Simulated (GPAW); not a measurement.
AlIr:

```
Ir Al
1.0
     2.99455    0.00000    0.00000
     0.00000    2.99455    0.00000
     0.00000    0.00000    2.99455
Ir Al
1 1
Cartesian
  1.4973 1.4973 1.4973
  0.0000 0.0000 0.0000
```

The cell comes from a database or a generator and needn't be the stable form of this composition.

* Program: GPAW 26.7.0
* Task: relaxation of cell and atoms
* Functional: PBEsol
* Dispersion: D4
* Potentials or basis: PAW data sets generated in the run's folder for this functional
* Cutoff: 600 eV
* Basis: pw
* k mesh: 9 × 9 × 9
* Occupations: fermi-dirac, width 0.05 eV
* Spin: no spin polarisation

At the start: pressure -5.0 GPa; volume 13.43 Å³/atom.

**Question.** How do energy, volume and symmetry change on relaxing?

**Answer.** Over 3 steps the energy falls by 4.3 meV/atom and the volume is 13.15 Å³/atom (-2.0 %); space group Pm-3m (No. 221, to 0.05 Å).

Step by step:
```tsv
step	energy change (eV)	largest force (eV/Å)	pressure (GPa)	volume (Å³)
1	0.0000	0.0000	-5.01	26.85
2	-0.0059	0.0000	-2.85	26.61
3	-0.0085	0.0000	0.08	26.31
```

Final structure:
```
CELL_PARAMETERS angstrom
2.97404 0.00000 0.00000
0.00000 2.97404 0.00000
0.00000 0.00000 2.97404
ATOMIC_POSITIONS crystal
Ir 0.50000 0.50000 0.50000
Al 0.00000 0.00000 0.00000
```

Caveat: the real-space grid changes only in steps as the cell moves; pairwise dispersion overbinds metals, which lowers pressure and volume.

Cost: the PBEsol+D4 cell relaxation behind this (2 atoms in its input) took 33 s on one thread of Arm Neoverse V2. The host was shared, so the time is rough.
